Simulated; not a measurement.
**Calculated field gradients at the nuclei for VOF₃**

The cell is a computed structure from the Materials Project (it need not be an observed phase), atoms as given.

```
V O F
1.0
     5.34304    0.00000    0.00000
     0.12959    5.55956    0.00000
     0.38041    0.19717    9.62519
V O F
4 4 12
Direct
  0.47894 0.78132 0.77340
  0.03570 0.53397 0.52722
  0.54309 0.26309 0.27646
  0.02106 0.03558 0.02033
  0.28401 0.94904 0.87153
  0.21136 0.69507 0.62535
  0.78106 0.29353 0.37119
  0.19648 0.19279 0.11301
  0.40144 0.99433 0.33911
  0.76392 0.78996 0.86552
  0.93056 0.74225 0.39932
  0.05614 0.73546 0.08288
  0.73452 0.53881 0.62057
  0.56397 0.50233 0.15196
  0.41459 0.48463 0.83070
  0.29731 0.45042 0.37729
  0.88947 0.24129 0.89853
  0.09939 0.23438 0.58358
  0.71134 0.05871 0.13102
  0.58565 0.98303 0.64103
```

Atom numbers follow the list; atoms alike are taken as one site, whose name carries the number of the first.

The numbers come from a DFT calculation (PBE, plane waves and PAW, scalar-relativistic, 420 eV cutoff, Γ-centred 4×4×3 k-points, Fermi–Dirac smearing 0.02 eV).

V_zz is the principal component of the electric field gradient with the largest magnitude, η = (V_xx − V_yy)/V_zz and C_Q = eQV_zz/h.

⁵¹V: I = 7/2, Q = -52.00 mb; ¹⁷O: I = 5/2, Q = -25.58 mb. Q values from Pyykkö, Mol. Phys. 116, 1328 (2018).

```tsv
site	atoms (order as listed)	first shell	V_zz (10²¹ V/m²)	η	C_Q (MHz)
V1	1	2 O at 1.66–2.13 Å, 3 F at 1.77–1.79 Å	-7.21	0.76	9.07
V2	2	1 O at 1.65 Å, 4 F at 1.77–2.02 Å	-7.22	0.90	9.07
V3	3	1 O at 1.61 Å, 4 F at 1.77–2.00 Å	9.56	0.58	-12.0
V4	4	2 O at 1.61–2.02 Å, 3 F at 1.77–1.94 Å	9.21	0.63	-11.6
O5	5	2 V at 1.66–2.02 Å, angle 159°	-4.04	0.48	2.50
O6	6	2 V at 1.65–2.13 Å, angle 160°	-4.06	0.36	2.51
O7	7	1 V at 1.61 Å; also 1 V at 2.50 Å	3.63	0.88	-2.25
O8	8	1 V at 1.61 Å; also 1 V at 2.52 Å	4.36	0.72	-2.70
F9	9	1 V at 1.77 Å	-7.31	0.93	–
F10	10	1 V at 1.79 Å; also 1 V at 2.51 Å	10.11	0.07	–
F11	11	1 V at 1.77 Å	8.05	0.61	–
F12	12	1 V at 1.77 Å	-6.95	0.99	–
F13	13	1 V at 1.81 Å; also 1 V at 2.39 Å	10.73	0.16	–
F14	14	1 V at 1.77 Å	7.20	0.95	–
F15	15	1 V at 1.77 Å	7.95	0.37	–
F16	16	2 V at 1.91–2.02 Å, angle 158°	14.27	0.07	–
F17	17	1 V at 1.77 Å	-7.32	0.90	–
F18	18	1 V at 1.77 Å	7.78	0.44	–
F19	19	2 V at 1.94–2.00 Å, angle 140°	12.89	0.32	–
F20	20	1 V at 1.77 Å	8.17	0.56	–
```

At F10, F11, F13, F15, F18 and F20 V_zz points along its bond to V (within 11°) in each case. At F16 V_zz points along the line of its two bonds (within 1°). At F19 V_zz runs parallel to the line that joins its two neighbours (within 1°).

F has no stable isotope with a ground-state quadrupole moment in the table, so no C_Q is given.

The largest force is 1.3 eV/Å, so the atoms aren't at the calculated equilibrium and relaxing them would move these values. Where η is near 1 the sign of V_zz means little.

Hardware: 1 thread of Arm Neoverse V2 (aarch64; 28 cores open to the job, memory cap 2.5 GiB, no GPU), a shared host with a load of 0.8 a core. Wall time 2.2 min, CPU time 2.2 min, peak memory 0.8 GiB.
